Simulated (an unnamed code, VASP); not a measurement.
**Cr: VASP beside the unnamed code**

```
Cr
1.0
     0.00000    1.83727    1.83727
     1.83727    0.00000    1.83727
     1.83727    1.83727    0.00000
Cr
1
Direct
  0.00000 0.00000 0.00000
```

Alike in both runs: task single point; functional PBEsol; k mesh 20 × 20 × 20; occupations gaussian, width 0.1 eV; no spin polarisation.

|  | VASP | unnamed code |
| --- | --- | --- |
| version | VASP 6.6.1 | unnamed code |
| potentials or method | VASP PAW PBE potentials, release 64 (Cr_pv) | scalar-relativistic, plane waves, PAW |
| plane-wave cutoff (eV) | 520 | 420 |
| valence electrons in the cell | 12 | 14 |

The unnamed code gave:

```
gap on the k mesh at the Fermi level (eV) : none
pressure (GPa)                            : -17.5
```

What did VASP give for the same quantities?

gap on the k mesh at the Fermi level (eV): none; pressure (GPa): -17.9.

A gap of «none» marks a metal or a gap that the smearing closes. The functional is the same, so the differences come from potentials, cutoffs and numerics. The two sets of potentials don't hold the same shells in valence.

Caveats: so large a pressure means that the cell lies far from this level's equilibrium, or that cutoff or potentials fall short (VASP); the potentials were made for another functional, which shifts forces and pressure (VASP); the run has no spin polarisation. Spin polarisation is off, so any magnetic state and its effect on volume and gap are missing.

Time and hardware:

|  | VASP | unnamed code |
| --- | --- | --- |
| wall time | not given | 1.9 s |
| run on | 1 core | 1 thread |
| processor | Intel Xeon 6975P-C (Granite Rapids) | not recorded |
| launch command | `mpirun -np 1 vasp_std > vasp.out` | `dft run input.yaml --threads 1 --pin off --max-ram 1331MiB --backend cpu --events-out ev --progress --plain --runs-dir out` |

Each run was timed once on a shared host, so it is rough. A time includes anything else that the run computed. The unnamed code was a development build. These times show the scale of the cost.
